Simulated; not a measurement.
# ZrS: one crystal by all-electron and frozen-core methods

Aim: solve ZrS at one geometry with full-potential LAPW, frozen-core PAW and datasets made for this crystal, and see where they agree.

Computed with an electronic-structure code (DFT PBE, scalar-relativistic, unless a step's input says otherwise).

**1. The system as given**

Symmetry: Fm-3m, No. 225, cubic system. Conventional cell: a = 5.247 Å, b = 5.247 Å, c = 5.247 Å, α = 90.00°, β = 90.00°, γ = 90.00°. Zr (site symmetry m-3m) is surrounded by 6 S at 2.62 Å. Around S (site symmetry m-3m) lie 6 Zr at 2.62 Å.

As a file:

```xyz
2
Lattice="0.0000 2.6235 2.6235 2.6235 0.0000 2.6235 2.6235 2.6235 0.0000" Properties=species:S:1:pos:R:3 pbc="T T T"
Zr    0.0000    0.0000    0.0000
S     2.6235    2.6235    2.6235
```

Structure from a Materials Project entry, not relaxed further.

Atoms are numbered in the order of the input: Zr1, S2.

**2. Full-potential LAPW**

Input file input.yaml:

```yaml
crystal:
  lattice:
    - [0.0, 2.623508, 2.623508]
    - [2.623508, 0.0, 2.623508]
    - [2.623508, 2.623508, 0.0]
  atoms:
    - { symbol: Zr, position: [0.0, 0.0, 0.0] }
    - { symbol: S, position: [0.5, 0.5, 0.5] }
kpoints:
  mp_grid: { grid: [11, 11, 11] }
  band_path:
    path:
      - [0.0, 0.0, 0.0]
      - [0.5, 0.0, 0.5]
      - [0.625, 0.25, 0.625]
      - [0.375, 0.375, 0.75]
      - [0.0, 0.0, 0.0]
      - [0.5, 0.5, 0.5]
      - [0.5, 0.25, 0.75]
      - [0.5, 0.0, 0.5]
    npoints: 8
scf:
  occupations: { method: fermi_dirac, width: 0.05 }
hamiltonian:
  xc: pbe
  pseudopotentials: { kind: all_electron, lapw: { basis_error: 0.0005 } }
output:
  forces: true
  stress: true
  eigenvalues: true
  fatbands: true
  populations: true
  dos: { projected: true, de: 0.2, e_range: [-14, 8] }
```

Standard output (excerpt; [...] marks lines left out):

```text
Zr: projections on atomic orbitals take those of the free atom 1s2 2s2 2p6 3s2 3p6 3d10 4s2 4p6 4d2 5s2, of charge +0.00 (hamiltonian.pseudopotentials.projection_atoms)
S: projections on atomic orbitals take those of the free atom 1s2 2s2 2p6 3s2 3p4, of charge +0.00 (hamiltonian.pseudopotentials.projection_atoms)
LAPW: plane waves up to 7.750 Å⁻¹, error target 5.0e-4 eV per atom; small_component_spin mean_spin; S in spheres of 1.186 Å, 14 of its electrons in bands, Dirac shells []; Zr in spheres of 1.437 Å, 28 of its electrons in bands, Dirac shells []
[...]
Pseudopotentials: kind: all_electron
Pseudopotential: Zr, LAPW, valence charge 28, Koelling and Harmon's equation, gaussian nucleus
Pseudopotential: S, LAPW, valence charge 14, Koelling and Harmon's equation, gaussian nucleus
Functional definition: PBE
[...]
Crystal: 2 atoms, lattice volume = 36.114 Å³
Basis set: ecut = 228.85868686119747 eV, 283 PW (Γ), exchange–correlation at level 2
Bands: 26, of which v1, the nominal top of the filled ones, is band 21 counted from 1 (20 counted from 0)
Symmetry: 48 space group operations
Space group: Fm-3m (ITA 225), of the structure as read, at distance tolerance 3.3e-5 Å
k-points: 56 of 1331
[...]
SCF iter   1: F=—  HF=-108792.717034 eV  |F-HF|=—  |Δ(HF+E_count)|=         —  Δρ=2.63e-2  dr2=4.50e-1  ethr=1.07e-3  ⟨swp⟩=2.1  Hψ=9284  notcnv=0
[...]
the basis was enlarged: its passes take 511.6 KiB over the memory plan, 1 of 1 planned eigensolver slots
[...]
SCF iter   9: F=-108792.565970 eV  HF=-108792.565970 eV  |F-HF|=1.61e-8  |Δ(HF+E_count)|=  2.76e-10  Δρ=5.96e-6  dr2=2.21e-8  ethr=3.04e-10  ⟨swp⟩=2.0  Hψ=4407  notcnv=0
[...]
NSCF: frozen V_eff on 57 k-points
SCF converged after 9 iterations
Free energy (F): -108792.565970 eV
[...]
E sigma→0 (E₀):  -108792.558854 eV
Entropy (-TS):   -0.014233 eV (-7.116 meV/atom)
Fermi energy:    16.267923 eV
[...]
--- Forces (eV/Å), atoms counted from 1 ---
  atom   1  Zr    -0.00000000    -0.00000000    -0.00000000
  atom   2  S      0.00000000    -0.00000000    -0.00000000
[...]
--- Stress (GPa, compression-positive) ---
       -1.287574       0.000000       0.000000
        0.000000      -1.287574      -0.000000
        0.000000      -0.000000      -1.287574
  P = ⅓ Tr σ = -1.2876 GPa (-12.876 kbar)
--- Band table (eV; the first three rows and the last of 56) ---
[...]
--- Löwdin populations: 2 sites ---
  site symbol       q [e]
     0     Zr     39.6814
     1      S     16.1799
  spilling = 0.002477 (of n_electrons = 56.000000)
```

Run time: 19 s. Hardware: 1 thread, shared host.

Result: pressure -1.29 GPa; no gap.

At the corners of the path (eV, zero at the Fermi level):

```tsv
point	band 18	band 19	band 20	band 21	band 22	band 23	band 24
Γ	-3.57	-3.57	-3.57	-1.37	-1.37	-1.37	-0.70
X	-6.29	-4.51	-4.51	-3.45	0.48	2.33	2.33
U	-6.34	-6.16	-5.33	-1.48	1.75	1.95	2.41
K	-6.34	-6.16	-5.33	-1.48	1.75	1.95	2.41
Γ	-3.57	-3.57	-3.57	-1.37	-1.37	-1.37	-0.70
L	-8.04	-6.00	-6.00	1.44	1.44	1.75	1.89
W	-6.15	-5.95	-5.95	0.01	0.01	1.76	2.32
X	-6.29	-4.51	-4.51	-3.45	0.48	2.33	2.33
```

States per cell in windows of 1 eV (zero at the Fermi level; grid of 0.20 eV, so sharp peaks spill over the borders):

```tsv
from	to	total	Zr 4d	S 3p
-9	-8	0.00	0.00	0.00
-8	-7	0.63	0.14	0.40
-7	-6	1.23	0.20	0.87
-6	-5	3.18	0.85	2.25
-5	-4	0.91	0.18	0.71
-4	-3	0.05	0.01	0.04
-3	-2	0.23	0.19	0.03
-2	-1	0.59	0.48	0.07
-1	0	1.07	0.88	0.10
0	1	1.58	1.32	0.11
1	2	2.79	2.29	0.22
2	3	2.16	1.55	0.22
3	4	1.47	0.64	0.21
4	5	0.68	0.15	0.10
```

**3. Frozen-core PAW**

Edit input.yaml of step 2 so:

```diff
@@ -25,3 +25,3 @@
   xc: pbe
-  pseudopotentials: { kind: all_electron, lapw: { basis_error: 0.0005 } }
+  pseudopotentials: { kind: paw }
 output:
@@ -30,4 +30,5 @@
   eigenvalues: true
-  fatbands: true
+  efg: { contact_densities: true }
   populations: true
+  bader: true
   dos: { projected: true, de: 0.2, e_range: [-14, 8] }
```

Standard output:

```text
Zr: output.efg is read without spin–orbit coupling, which moves field gradients at and beside such atoms by some per cent and up to a factor of two; PAW files take it under magnetization.noncollinear and magnetization.spin_orbit
Engine: dft
Pseudopotentials: kind: paw
Pseudopotential: Zr, paw, valence charge 12, recommended cutoff 420 eV (normal)
Pseudopotential: S, paw, valence charge 6, recommended cutoff 420 eV (normal)
[... 1 set-up line as earlier in the session ...]
  parameter kappa = 0.804
  parameter beta = 0.06672455060314922
  exchange = pbe_x(kappa = kappa, mu = beta*pi^2/3)
  correlation = pbe_c(beta = beta)
Crystal: 2 atoms, lattice volume = 36.114 Å³
Basis set: ecut = 420 eV, 725 PW (Γ), exchange–correlation on 50×50×50 points (8 copies of the dense FFT grid, shifted against one another)
Bands: 13, of which v1, the nominal top of the filled ones, is band 9 counted from 1 (8 counted from 0)
[... 2 set-up lines as earlier in the session ...]
k-points: 56 of 1331
Non-local potential: Zr, projectors of the file, l = 0: 3, l = 1: 2, l = 2: 2, l = 3: 2
Non-local potential: S, projectors of the file, l = 0: 2, l = 1: 2, l = 2: 2
PAW form: soft (Blöchl's): semilocal exchange-correlation on the pseudo side does not see the compensation charge
PAW one-centre angular grid: Zr, 590 points (default); XC on 64 Gauss nodes
PAW one-centre angular grid: S, 110 points (default); XC on 64 Gauss nodes
Initial density: superposition of atomic densities (neutral atoms: chi_scale 0, normalization atom), corrected by the library's trained network
Initial wavefunctions: pseudopotential atomic-orbital guess
Functional: x = pbe(κ = 0.804, μ = 0.2195149727645171), c = pbe(β = 0.06672455060314922)
SCF iter   1: F=—  HF=-5088.680228 eV  |F-HF|=—  |Δ(HF+E_count)|=         —  Δρ=1.52e-3  dr2=5.81e-4  ethr=1.77e-3  ⟨swp⟩=5.4  Hψ=9136  notcnv=0  defer=1
automatic band count: the SCF goes on with 17 bands, as 13 were too few: the levels above may hold too much charge
preconditioner: auto → Kerker (q_TF=auto, 2.429 Å⁻¹)  [metal: Δε(μ)=0.041 eV  Ē_g=11.453 eV  σ=0.050 eV  W_gap=0.20  n_scr=14 (ndim 8)  ℏωp=19.5 eV  f_vac=0.000  D(μ)=1.73/eV (n_scr^D=14)]
SCF iter   2: F=—  HF=-5088.678302 eV  |F-HF|=—  |Δ(HF+E_count)|=   1.93e-3  Δρ=8.98e-4  dr2=2.38e-4  ethr=3.23e-6  ⟨swp⟩=2.1  Hψ=1754  notcnv=0  defer=33
SCF iter   3: F=—  HF=-5088.678393 eV  |F-HF|=—  |Δ(HF+E_count)|=   9.06e-5  Δρ=3.21e-4  dr2=3.02e-5  ethr=1.32e-6  ⟨swp⟩=2.8  Hψ=1326  notcnv=0  defer=33
SCF iter   4: F=—  HF=-5088.678440 eV  |F-HF|=—  |Δ(HF+E_count)|=   4.72e-5  Δρ=5.98e-5  dr2=1.32e-6  ethr=1.68e-7  ⟨swp⟩=2.7  Hψ=1276  notcnv=0  defer=33
iter 5 did not close the SCF: its close was put off for the readings that it lacked (scf_convergence_deferred on its scf_iter line)
SCF iter   5: F=-5088.678440 eV  HF=-5088.678440 eV  |F-HF|=2.93e-9  |Δ(HF+E_count)|=   1.35e-7  Δρ=1.35e-5  dr2=7.49e-8  ethr=7.33e-9  ⟨swp⟩=1.8  Hψ=1114  notcnv=0  defer=33
SCF iter   6: F=-5088.678440 eV  HF=-5088.678440 eV  |F-HF|=2.79e-10  |Δ(HF+E_count)|=   8.34e-9  Δρ=2.90e-6  dr2=2.70e-9  ethr=4.16e-10  ⟨swp⟩=5.3  Hψ=4004  notcnv=0
SCF 1 converged in 6 iterations: F = -5088.678440 eV  dr2 = 2.70e-9
NSCF: frozen V_eff on 57 k-points
SCF converged after 6 iterations
Free energy (F): -5088.678440 eV
Harris-Foulkes:  -5088.678440 eV  (|F-HF|=2.79e-10)
Internal energy: -5088.664208 eV  (E = F + TS)
E sigma→0 (E₀):  -5088.671324 eV
Entropy (-TS):   -0.014232 eV (-7.116 meV/atom)
Fermi energy:    14.659766 eV
--- Per-component energies (eV) ---
  E_band       = -72.030503
  E_kinetic    = 444.467131
  E_local      = -698.073006  (includes V_loc(G=0)·N_el)
  E_nonlocal   = 107.750454
  E_hartree    = 220.251491
  E_xc         = -260.908371
  E_vxc        = -281.409335  (∫ρ·V_xc dr)
  E_paw        = -3554.406434  (= ΣΔE_a)
  E_vpaw       = -85.268704  (= ΣTr[D̂ρ^β])
  E_aug_tail   = 0.000026  (compensation charges beyond the density's cutoff)
  E_ewald      = -1347.745499
  E_smearing   = -0.014232  (= −TS)
  E_closure    = 0.000000  (closes the sum)
  Σ components = -5088.678440   (vs F -5088.678440, Δ=0.00e0)
--- Forces (eV/Å), atoms counted from 1 ---
  atom   1  Zr    -0.00000000     0.00000000     0.00000000
  atom   2  S      0.00000000    -0.00000000     0.00000000
  max |Σ_I F_I| component: 1.71e-30 eV/Å
--- Stress (GPa, compression-positive) ---
       -1.325461       0.000000      -0.000000
        0.000000      -1.325461       0.000000
       -0.000000       0.000000      -1.325461
  P = ⅓ Tr σ = -1.3255 GPa (-13.255 kbar)
--- PAW observables at the nuclei: V_zz in 10²¹ V/m², potentials from the cell's mean, atoms counted from 1 ---
  atom   1  Zr V_zz =    +0.000000   η = 0.0000   by run symmetry: forbidden
            electrostatic potential = -5927.288751 V   contact ρ = 490504.266014 e/Å³
  atom   2  S  V_zz =    +0.000000   η = 0.0000   by run symmetry: forbidden
            electrostatic potential = -1639.156266 V   contact ρ = 19763.551009 e/Å³
--- Band table (eV; the first three rows and the last of 56) ---
  k-point 0: bands = ["-35.3596", "-13.3271", "-13.3271", "-13.3271", "-1.2302", "11.0892", "11.0892", "11.0892", "13.2909", "13.2909", "13.2909", "13.9629", "13.9629", "16.5119", "21.8381", "26.7388", "26.7388"]
  k-point 1: bands = ["-35.3576", "-13.3557", "-13.3295", "-13.3295", "-1.1262", "10.4853", "10.6972", "10.6972", "13.4725", "13.4725", "13.5141", "14.4961", "14.4961", "16.9850", "22.1764", "26.0981", "26.3466"]
  k-point 2: bands = ["-35.3521", "-13.4314", "-13.3360", "-13.3360", "-0.8362", "9.3228", "9.9940", "9.9940", "13.8549", "13.9135", "13.9135", "15.7027", "15.7027", "18.0653", "22.7521", "25.1942", "25.1942"]
  k-point 55: bands = ["-35.3256", "-13.5248", "-13.5167", "-13.4381", "-0.0754", "8.3445", "8.6461", "8.8945", "14.2924", "15.0639", "16.5688", "16.9687", "17.0535", "21.7387", "22.4569", "22.6439", "23.7771"]
--- Löwdin populations: 2 sites ---
  site symbol       q [e]
     0     Zr     11.7051
     1      S      6.1517
  spilling = 0.007959 (of n_electrons = 18.000000)
--- Bader charges: 2 sites ---
  site symbol  charge [e]  shift [e]
     0     Zr      1.5904     0.0011
     1      S     -1.5904     0.0011
  estimated error of the sums over rays = 5.9e-4 e
```

It took 14 s on 1 thread, shared host.

Result: pressure -1.33 GPa; no gap.

```tsv
atom	Bader charge (e)	basin volume (Å³)
Zr1	+1.59	14.40
S2	-1.59	21.72
```

**4. Datasets made for this crystal**

Edit input.yaml of step 3 so:

```diff
@@ -25,3 +25,3 @@
   xc: pbe
-  pseudopotentials: { kind: paw }
+  pseudopotentials: { kind: all_electron, datasets: crystal }
 output:
@@ -31,4 +31 @@
   efg: { contact_densities: true }
-  populations: true
-  bader: true
-  dos: { projected: true, de: 0.2, e_range: [-14, 8] }
```

Standard output (excerpt; [...] marks lines left out):

```text
[...]
band count auto-derived: 15 (N_el = 18.0; filled up to band 9; 13 by the electrons, moments and atoms)
Zr: output.efg is read without spin–orbit coupling, which moves field gradients at and beside such atoms by some per cent and up to a factor of two; PAW files take it under magnetization.noncollinear and magnetization.spin_orbit
[...]
[... 1 set-up line as earlier in the session ...]
Pseudopotential: Zr, paw, valence charge 12, recommended cutoff 240 eV (normal), Koelling and Harmon's equation, gaussian nucleus
Pseudopotential: S, paw, valence charge 6, recommended cutoff 240 eV (normal), Koelling and Harmon's equation, gaussian nucleus
[... 1 set-up line as earlier in the session ...]
[...]
Crystal: 2 atoms, lattice volume = 36.114 Å³
Basis set: ecut = 240 eV, 307 PW (Γ), exchange–correlation on 40×40×40 points (8 copies of the dense FFT grid, shifted against one another)
[...]
--- Forces (eV/Å), atoms counted from 1 ---
  atom   1  Zr    -0.00000000     0.00000000     0.00000000
  atom   2  S      0.00000000    -0.00000000     0.00000000
[...]
--- Stress (GPa, compression-positive) ---
       -1.287674      -0.000000       0.000000
       -0.000000      -1.287674       0.000000
        0.000000      -0.000000      -1.287674
  P = ⅓ Tr σ = -1.2877 GPa (-12.877 kbar)
--- PAW observables at the nuclei: V_zz in 10²¹ V/m², potentials from the cell's mean, atoms counted from 1 ---
  atom   1  Zr V_zz =    +0.000000   η = 0.0000   by run symmetry: forbidden
            electrostatic potential = -5927.307286 V   contact ρ = 490571.098976 e/Å³
  atom   2  S  V_zz =    -0.000000   η = 0.0000   by run symmetry: forbidden
            electrostatic potential = -1639.031581 V   contact ρ = 19781.642174 e/Å³
--- Band table (eV; the first three rows and the last of 56) ---
  k-point 0: bands = ["-33.7519", "-11.7199", "-11.7199", "-11.7199", "0.3773", "12.6960", "12.6960", "12.6960", "14.8989", "14.8989", "14.8989", "15.5713", "15.5713", "18.1180"]
[...]
```

It took 10 s on 1 thread, shared host.

Read from it: pressure -1.29 GPa; no gap.

```tsv
atom	contact density (e/Å³)
Zr1	490571.1
S2	19781.64
```

**5. Comparison**

```
          method  pressure (GPa)  SCF cycles, all passes
            LAPW           -1.29                       9
             PAW           -1.33                       6
crystal datasets           -1.29                       9
```

**6. Outcome**

| quantity | value |
| --- | --- |
| pressure | LAPW -1.29, PAW -1.33, crystal datasets -1.29 GPa |
| gap (LAPW) | none |
| Bader charges (PAW) | Zr1 +1.59, S2 -1.59 e |

The pressure of -1.3 GPa pushes the cell to shrink, with the atoms held in place. Bands cross the Fermi level: the crystal is a metal at this level. Zr 4d carries the largest share, 89 %, of the projected states within 0.3 eV of the Fermi level. The projection holds only the free atom's occupied shells (Zr 5s, Zr 4d, S 3s, S 3p in this range). PAW lies -0.04 GPa from LAPW in pressure.
